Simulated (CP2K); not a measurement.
The system is SiO2.

```
CELL_PARAMETERS angstrom
4.23317 0.00000 0.00000
0.00000 4.23317 0.00000
0.00000 0.00000 2.69349
ATOMIC_POSITIONS crystal
Si 0.00000 0.00000 0.00000
Si 0.50000 0.50000 0.50000
O 0.80684 0.19316 0.50000
O 0.30684 0.30684 0.00000
O 0.19316 0.80684 0.50000
O 0.69316 0.69316 0.00000
```

The cell comes from a database or a generator and needn't be the stable form of this composition.

Program: CP2K 2026.2. Alike in all runs: task band structure; potentials or basis POTENTIAL_UZH Si GTH-PBE-q4, O GTH-PBE-q6; DZVP-MOLOPT-PBE-GTH basis; no spin polarisation; cell as given; k mesh 6 × 6 × 10; smearing fermi-dirac 0.05 eV.

Order these runs on this cell by their pressure, lowest first.
A. level PW91
B. level LDA
C. level BLYP
D. level PBEsol

B (-4.4 GPa), D (-2.4 GPa), A (0.1 GPa), C (4.6 GPa).

Caveats: the potentials were made for another functional, which shifts forces and pressure; the basis of atomic orbitals isn't converged, which shifts pressures, moduli and gaps.

Not every run made on this cell is shown here.

Wall times with 6 atoms in the input: LDA band structure, 44 s; PBEsol band structure, 45 s; PW91 band structure, 47 s; BLYP band structure, 67 s. They ran on one thread of Arm Neoverse V1. The times give a sense of scale, and aren't a controlled comparison. The hosts were shared with other jobs, which can slow a run.
